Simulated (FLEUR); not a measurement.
**Ag: equation of state with PBEsol**

The system is Ag.

```
Ag
1.0
    -1.65565    1.65565    1.65565
     1.65565   -1.65565    1.65565
     1.65565    1.65565   -1.65565
Ag
1
Cartesian
  0.0000 0.0000 0.0000
```

This isn't the form of Ag at room conditions, which is fcc.

| Quantity | Value |
| --- | --- |
| Program | FLEUR MaX-R8.1 (later development tree) |
| Task | equation of state |
| Functional | PBEsol |
| Potentials or basis | all-electron |
| Basis | FLAPW |
| Kmax | 4.1 1/bohr |
| k mesh | 11 × 11 × 11 |
| Occupations | fermi-dirac, width 0.05 eV |
| Spin | no spin polarisation |

- Equilibrium volume: 16.79 Å³/atom (rough: see the caveat)
- Bulk modulus: 116 GPa (rough)

Energy against volume, from the lowest point:
```
volume (Å³/atom)  energy (meV/atom)
          17.065               0.00
          17.428               6.51
          17.791              17.57
          18.154              32.42
          18.517              50.55
          18.880              71.40
          19.243              94.92
```

Caveat: the minimum lies near or beyond the end of the volumes run.
